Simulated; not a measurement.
Working through a dry run that shows the plan of K2RbSbF6, space group Fm-3m

With the program's Python interface.

The cells in order, each with its output:

In [1]:
```python
import warnings

import dft as az
```

In [2]:
```python
warnings.simplefilter("ignore", az.DeckWarning)
```

In [3]:
```python
cell = (
    az.Lattice.from_parameters(6.855998, 6.855998, 6.855998, alpha=60.0, beta=60.0, gamma=60.0)
    .atom("K", [0.75, 0.75, 0.75])
    .atom("K", [0.25, 0.25, 0.25])
    .atom("Rb", [0.5, 0.5, 0.5])
    .atom("Sb", [0.0, 0.0, 0.0])
    .atom("F", [0.773499, 0.226501, 0.226501])
    .atom("F", [0.226501, 0.226501, 0.773499])
    .atom("F", [0.226501, 0.773499, 0.773499])
    .atom("F", [0.226501, 0.773499, 0.226501])
    .atom("F", [0.773499, 0.226501, 0.773499])
    .atom("F", [0.773499, 0.773499, 0.226501])
)
```

In [4]:
```python
[site.symbol for site in cell.resolved().sites]
```
Out [4]:
```text
['K', 'K', 'Rb', 'Sb', 'F', 'F', 'F', 'F', 'F', 'F']
```

In [5]:
```python
model = (
    cell.calculation()
    .occupations("fixed")
    .basis(18 * az.Ha)
    .functional("pbe")
    .kpoints(3, 3, 3, center="gamma")
    .pseudopotentials("paw")
)
session = model.session()
print("features:", ", ".join(session.active_features))
print("SCF threshold (eV):", session.dr2_threshold)
planned = session.plan(dry_run=True)
told = planned.describe()
for name in ("ecut_ev", "ecutrho_ev", "n_bands", "nominal_top_band", "n_pw_range", "fft_dense", "fft_smooth", "n_sym_ops", "cell_volume_ang3"):
    print(f"{name:18s} {told[name]}")
for notice in planned.prep()["deck_notices"]:
    print("resolved:", notice["kind"])
```
```text
features: AnyPaw, Paw, PbeFamilyXc, StepOccupations
SCF threshold (eV): 1e-07
ecut_ev            489.804952427784
ecutrho_ev         1959.219809711136
n_bands            52
nominal_top_band   42
n_pw_range         [5594, 5618]
fft_dense          [50, 50, 50]
fft_smooth         [50, 50, 50]
n_sym_ops          48
cell_volume_ang3   227.8751926596551
resolved: cutoff_auto_derived
resolved: n_bands_auto_derived
resolved: mixing_algorithm_auto_resolved
resolved: check_enabled
```

The structure comes from a database and needn't be a stable phase.

Cost: the run behind this (10 atoms in its input) took 0.5 s (wall time) on one thread of Intel Xeon 6975P-C (Granite Rapids). The host was shared with other jobs. The program was a development build.
